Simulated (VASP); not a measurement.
Runs of VASP 6.6.1 on MgTe. Symmetry: P6_3mc, No. 186, hexagonal system. The conventional cell has a = 4.520 Å, b = 4.520 Å, c = 7.330 Å, α = 90.00°, β = 90.00°, γ = 120.00°. Te (site symmetry 3m) is surrounded by 4 Mg at 2.74 to 2.82 Å. Around Mg (site symmetry 3m) lie 4 Te at 2.74 to 2.82 Å. 

```csv
task,level,spin,cell,k mesh,cutoff (eV),gap on the mesh (eV),pressure (GPa),relaxed volume (Å³/atom),largest force (eV/Å)
band structure,r2SCAN,"SOC, no magnetisation",as given,5 × 5 × 3,520,-,1.7,-,(a)
relaxation of cell and atoms,revPBE,off,relaxed,7 × 7 × 4,600,2.39,0.0,35.33,-
band structure,BLYP,off,as given,7 × 7 × 4,520,2.67,(b),-,0.25
relaxation of cell and atoms,BLYP,off,relaxed,7 × 7 × 4,600,2.28,0.0,(c),-
```

Alike in all rows: potentials or basis VASP PAW PBE potentials, release 64 (Te, Mg); smearing fermi-dirac 0.05 eV.

Task: Fill in the values left out.

Result: (a) 0.24; (b) 3.9; (c) 35.84.

Caveats: the PAW data sets were made with another functional, which shifts forces and pressure a little; spin-orbit coupling is left out, which moves the levels of the heavy elements (some runs); the volume moved by +11 % from the deposited cell, more than functionals usually miss (some runs).

A k mesh can miss the band edges, and rows without SOC leave out spin-orbit coupling on Te.

Wall-clock times with 4 atoms in the input: BLYP band structure, 4.5 min; revPBE cell relaxation, 5.7 min; BLYP cell relaxation, 7.2 min; r2SCAN band structure with spin-orbit coupling, 35 min. They ran on one MPI rank of Intel Xeon Platinum 8488C (Sapphire Rapids). Launch command of the longest: `mpirun -np 1 vasp_ncl > vasp.out`. This isn't a like-for-like benchmark. The hosts were shared, so the times are rough.
